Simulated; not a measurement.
## LaTe: strain and displacement

```
CELL_PARAMETERS angstrom
0.00000 3.21100 3.21100
3.21100 0.00000 3.21100
3.21100 3.21100 0.00000
ATOMIC_POSITIONS crystal
La 0.00000 0.00000 0.00000
Te 0.50000 0.50000 0.50000
```

Atoms are numbered in the order listed.

The cell is COD entry 1537884, as deposited and not checked against the literature; nothing was relaxed.

Spin–orbit coupling is left out, though it moves levels of the heavy atoms by tenths of an eV or more.

All numbers below come from DFT, PBE, all-electron PAW with datasets made for the crystal, scalar-relativistic.

The runs use a Γ-centred 11×11×11 k mesh, Fermi–Dirac smearing of 0.03 eV, cutoff 260 eV (chosen by the program for this cell), no spin polarisation.

The unchanged cell is at 1.81 GPa.

In a metal, stresses and small energies carry noise from the k mesh.

x, y and z are the Cartesian axes of the cell as listed; fractional coordinates follow a strain, and an engineering shear is twice the off-diagonal strain component.

Q: One change gave: energy change +19 meV/atom; stress change (xx, yy, zz, yz, xz, xy) 2.31, 2.31, -3.65, 0.00, 0.00, 0.00 GPa, compression positive. Which change was it?
A. z strained by +3 % at fixed volume
B. z strained by -1.5 % at fixed volume
C. atom 2 (Te) moved by (0.0000, 0.0000, 0.2000) Å

A: A. For z strained by -1.5 % at fixed volume: energy change +5 meV/atom; stress change (xx, yy, zz, yz, xz, xy) -1.06, -1.06, 2.39, 0.00, 0.00, 0.00 GPa, compression positive. For atom 2 (Te) moved by (0.0000, 0.0000, 0.2000) Å: energy change +60 meV/atom; stress change (xx, yy, zz, yz, xz, xy) -0.09, -0.09, 2.75, 0.00, 0.00, 0.00 GPa, compression positive; change of the force on Te2 (0.000, 0.000, -1.238) eV/Å.

Q: What force constant does this one finite step give for Te2 along its displacement (all its periodic images move with it)?

A: k = −ΔF·u/|u|² = 6.19 eV/Å², so the force pulls the atom back.

Run times: 4 timed runs behind this (inputs of 2 atoms) took 21 to 32 s of wall time each, on one thread (processor not recorded). The program was a development build.
